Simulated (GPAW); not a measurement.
Runs of GPAW 26.7.0 on Mn3AgN. The structure is cubic, space group Pm-3m (No. 221). Conventional cell: a = 4.020 Å, b = 4.020 Å, c = 4.020 Å, α = 90.00°, β = 90.00°, γ = 90.00°. Ag (site symmetry m-3m) is surrounded by 12 Mn at 2.84 Å. Mn (site symmetry 4/mmm) is surrounded by 2 N at 2.01 Å. N (site symmetry m-3m) has 6 Mn at 2.01 Å as nearest neighbours. 

| level | potentials or basis | pressure (GPa) | moment (μB) |
| --- | --- | --- | --- |
| RPBE | the program's PAW data sets (release 1.2.1) made for this functional, pw | (b) | (c) |
| LDA | the program's PAW data sets (release 1.2.1) made for this functional, pw | -17.9 | 9.33 |
| PBE | GPAW PAW data sets (gpaw-data 1.2.1), pw | -2.3 | 9.80 |
| PBEsol | PAW data sets generated in the run's folder for this functional, pw | (a) | 9.66 |

Alike in all rows: task band structure; spin collinear, ferromagnetic start; cell as given; k mesh 5 × 5 × 5; cutoff (eV) 800; smearing fermi-dirac 0.05 eV.

Problem. Fill in the values left out.

Solution. (a) -10.0; (b) 3.7; (c) 10.01.

Caveats: only a ferromagnetic start was run, and an antiferromagnetic order may lie lower in energy.

Wall times with 5 atoms in the input: LDA band structure, 10 min; PBE band structure, 11 min; RPBE band structure, 11 min; PBEsol band structure, 11 min. They ran on one thread of Arm Neoverse V1. Each time covers all that its run computed. The hosts were shared with other jobs.
